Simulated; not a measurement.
# LiAu under changes of volume

One of the cells (14.665 Å³/atom); the others are scaled copies at fixed shape and fractional positions:

```xyz
2
Lattice="3.0839 0.0000 0.0000 0.0000 3.0839 0.0000 0.0000 0.0000 3.0839" Properties=species:S:1:pos:R:3 pbc="T T T"
Au    1.5420    1.5420    1.5420
Li    0.0000    0.0000    0.0000
```

The cell comes from a database or a generator and needn't be the stable form of this composition.

* Program: an electronic-structure code
* Functional: PBE
* Potentials or basis: built-in PAW
* Cutoff: 420 eV (not typed: the program's choice for these potentials)
* k mesh: 9 × 9 × 9
* Occupations: fermi-dirac, width 0.05 eV
* Spin: no spin polarisation

```csv
volume (Å³/atom),energy over the lowest point (meV/atom),pressure (GPa)
13.785,33.51,7.8
14.079,20.90,5.9
14.372,?,?
14.665,5.21,2.7
14.959,1.45,1.4
15.252,0.00,0.2
15.545,0.60,-0.9
```

**Question.** What does the run at 14.372 Å³/atom give?

**Answer.** Energy over the lowest point 11.59 meV/atom; pressure 4.2 GPa.

Worked out: A Birch-Murnaghan fit of order 3 (a polynomial in V^(-2/3)) to the other rows has its minimum at 15.31 Å³/atom with B0 = V·E''(V) = 58 GPa and B' = 5.0. It gives 11.60 meV/atom at 14.372 Å³/atom, against the run's 11.59, and -dE/dV = 4.3 GPa, against 4.2.

Energies are extrapolated to zero smearing.

Cost: 7 timed runs behind this (PBE single point; inputs of 2 atoms) needed 0.98 to 1.6 s of wall time each (median 1.3 s), on 2 threads of Intel Xeon at 2.7 GHz. Launch command: `dft run input.yaml --threads 2 --pin off --max-ram 5120MiB --backend cpu --events-out ev --progress --plain --runs-dir out`. The hosts were shared with other jobs. The program was a development build.
